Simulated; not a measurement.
# CrPdO2 (R-3m): equation of state with a fit, by script

Where is the equilibrium volume of CrPdO2 (R-3m), and how stiff is it? Wanted for CrPdO2 (R-3m): an equation of state with a fit.

All numbers are computed with an electronic-structure code through its Python package. Level of theory: DFT PBEsol, plane waves, PAW.

## Step 1: The system

It takes space group R-3m (No. 166, trigonal). Conventional cell: a = 2.944 Å, b = 2.944 Å, c = 18.058 Å, α = 90.00°, β = 90.00°, γ = 120.00°. Cr (site symmetry -3m) is surrounded by 6 O at 1.97 Å. Around Pd (site symmetry -3m) lie 2 O at 2.01 Å. O (site symmetry 3m) has 3 Cr at 1.97 Å and 1 Pd at 2.01 Å as nearest neighbours.

The script holds or builds the structure itself.

## Step 2: The code

Input file run_eos.py:

```python
# -*- coding: utf-8 -*-
"""Equation of state of CrPdO2."""

import warnings

import dft as az
from ase.eos import EquationOfState
from ase.units import GPa
import numpy as np

vectors0 = np.array([
    [1.47206, 0.84989, 6.0194],
    [-1.47206, 0.84989, 6.0194],
    [0.0, -1.69978, 6.0194],
])
sites = [
    ("Cr", [0.5, 0.5, 0.5], 3),
    ("Pd", [0.0, 0.0, 0.0], 0.0),
    ("O", [0.88867, 0.88867, 0.88867], 0.0),
    ("O", [0.11133, 0.11133, 0.11133], 0.0),
]


def make_crystal(cell):
    crystal = az.Crystal(lattice=az.Lattice.of(cell))
    for symbol, position, moment in sites:
        crystal = crystal.atom(symbol, position, moment=moment or None)
    return crystal


def main():
    warnings.simplefilter("ignore", az.DeckWarning)

    # scale the volume, keep shape and fractions
    volumes, energies, pressures = [], [], []
    for scale in np.linspace(0.94, 1.06, 7):
        cell = vectors0 * scale ** (1 / 3)
        model = (
            make_crystal(cell).calculation()
            .functional(az.Functional.PBESOL)
            .pseudopotentials("paw")
            .occupations("fermi_dirac", width=0.1)
            .spin(az.SpinTreatment.COLLINEAR)
            .basis(500)
            .kpoints(11, 11, 11)
            .stress()
        )
        report = model.run(threads=1, pin="off").report
        volumes.append(abs(np.linalg.det(cell)) / len(sites))
        energies.append(report["free_energy_ev"] / len(sites))
        pressures.append(np.trace(report["stress_gpa"]) / 3)
        print(f"V = {volumes[-1]:8.4f} A^3/atom  F = {energies[-1]:.5f} eV/atom  P = {pressures[-1]:8.3f} GPa")

    eos = EquationOfState(volumes, energies, eos="vinet")
    v0, e0, bulk = eos.fit()
    print(f"V0 = {v0:.4f} A^3/atom, E0 = {e0:.5f} eV/atom, B = {bulk / GPa:.1f} GPa")
    eos.plot("eos.png")


if __name__ == "__main__":
    main()
```

## Step 3: The input behind the calls

The package turns the script's settings into the engine's input (first run):

```yaml
crystal:
  lattice:
    - [1.4420095271958293, 0.8325404379362686, 5.896520622802451]
    - [-1.4420095271958293, 0.8325404379362686, 5.896520622802451]
    - [0.0, -1.6650808758725373, 5.896520622802451]
  atoms:
    - { symbol: Cr, position: [0.5, 0.5, 0.5], spin: 3.0 }
    - { symbol: Pd, position: [0.0, 0.0, 0.0] }
    - { symbol: O, position: [0.88867, 0.88867, 0.88867] }
    - { symbol: O, position: [0.11133, 0.11133, 0.11133] }
basis:
  ecutwfc: 500.0
kpoints:
  mp_grid:
    grid: [11, 11, 11]
hamiltonian:
  xc: pbesol
  pseudopotentials:
    kind: paw
magnetization:
  spin_polarized: true
scf:
  occupations:
    method: fermi_dirac
    width: 0.1
output:
  stress: true
```

## Step 4: The run

On the command line:

```console
> python run_eos.py
```

What it wrote:

```text
V =  10.6184 A^3/atom  F = -2844.47387 eV/atom  P =    8.409 GPa
V =  10.8444 A^3/atom  F = -2844.48211 eV/atom  P =    3.384 GPa
V =  11.0703 A^3/atom  F = -2844.48366 eV/atom  P =   -1.090 GPa
V =  11.2962 A^3/atom  F = -2844.47925 eV/atom  P =   -5.074 GPa
V =  11.5221 A^3/atom  F = -2844.46955 eV/atom  P =   -8.617 GPa
V =  11.7481 A^3/atom  F = -2844.45514 eV/atom  P =  -11.766 GPa
V =  11.9740 A^3/atom  F = -2844.43654 eV/atom  P =  -14.562 GPa
V0 = 11.0126 A^3/atom, E0 = -2844.48386 eV/atom, B = 211.8 GPa
```

Run time: 3.9 min. Hardware: 1 thread of Arm Neoverse V1, shared host; peak memory 0.7 GiB.

## Step 5: Inputs of later runs

The engine's inputs for some of the other runs:

Run 2, against run 1:

```diff
@@ -3,3 +3,3 @@
-    - [1.4420095271958293, 0.8325404379362686, 5.896520622802451]
-    - [-1.4420095271958293, 0.8325404379362686, 5.896520622802451]
-    - [0.0, -1.6650808758725373, 5.896520622802451]
+    - [1.4521648584555646, 0.8384035919410893, 5.9380467840899325]
+    - [-1.4521648584555646, 0.8384035919410893, 5.9380467840899325]
+    - [0.0, -1.6768071838821785, 5.9380467840899325]
```

Run 5, against run 1:

```diff
@@ -3,3 +3,3 @@
-    - [1.4420095271958293, 0.8325404379362686, 5.896520622802451]
-    - [-1.4420095271958293, 0.8325404379362686, 5.896520622802451]
-    - [0.0, -1.6650808758725373, 5.896520622802451]
+    - [1.4818090258350598, 0.8555185746280445, 6.059264737926144]
+    - [-1.4818090258350598, 0.8555185746280445, 6.059264737926144]
+    - [0.0, -1.711037149256089, 6.059264737926144]
```

Run 7, against run 1:

```diff
@@ -3,3 +3,3 @@
-    - [1.4420095271958293, 0.8325404379362686, 5.896520622802451]
-    - [-1.4420095271958293, 0.8325404379362686, 5.896520622802451]
-    - [0.0, -1.6650808758725373, 5.896520622802451]
+    - [1.5009312513748476, 0.8665587416484174, 6.137457423288289]
+    - [-1.5009312513748476, 0.8665587416484174, 6.137457423288289]
+    - [0.0, -1.7331174832968348, 6.137457423288289]
```

## Step 6: The engine's runs

From the records of these 7 runs:

```
run  volume (Å³/atom)  energy from run 3 (meV/atom)  pressure (GPa)  moment (μB/cell)  SCF cycles  CPU time (s)
  1            10.618                          9.79            8.41              2.81          12            30
  2            10.844                          1.55            3.38              2.82          12            31
  3            11.070                          0.00           -1.09              2.83          11            30
  4            11.296                          4.40           -5.07              2.84          12            33
  5            11.522                         14.10           -8.62              2.85          12            34
  6            11.748                         28.52          -11.77              2.85          12            35
  7            11.974                         47.12          -14.56              2.86          13            37
```

Energies are free energies F = E - TS of the smeared occupations. 

## Step 7: Summary of results

```
                      quantity           value
                 runs compared               7
               range of energy  47.12 meV/atom
lowest point, volume (Å³/atom)          11.070
      equilibrium volume (fit)   11.01 Å³/atom
            bulk modulus (fit)         212 GPa
```

In words: A third-order Birch-Murnaghan fit through the 7 points (the script's own form differs a little) has its minimum at 11.01 Å³ an atom, 2.5 % below the typed cell, with a bulk modulus of 212 GPa and dB/dP = 4.7. From that minimum the energy rises by 10.0 meV an atom on the compressed side and 47.3 meV on the expanded side. Notes:
- Other magnetic orders than the one started from may lie lower.
- Shape and fractional positions are held along the curve, so the bulk modulus is an upper value where they are free to relax.
- With one magnetic atom the cell can hold only ferromagnetic order.
- Pressure is positive in compression.
- Without a Hubbard U or exact exchange, semilocal functionals often make such 3d compounds metallic or too weakly gapped.
- At these settings the cell as given stands under about -5 GPa, so it isn't at this functional's equilibrium volume.
- The structure comes from a database of computed cells and needn't be a stable or known phase.
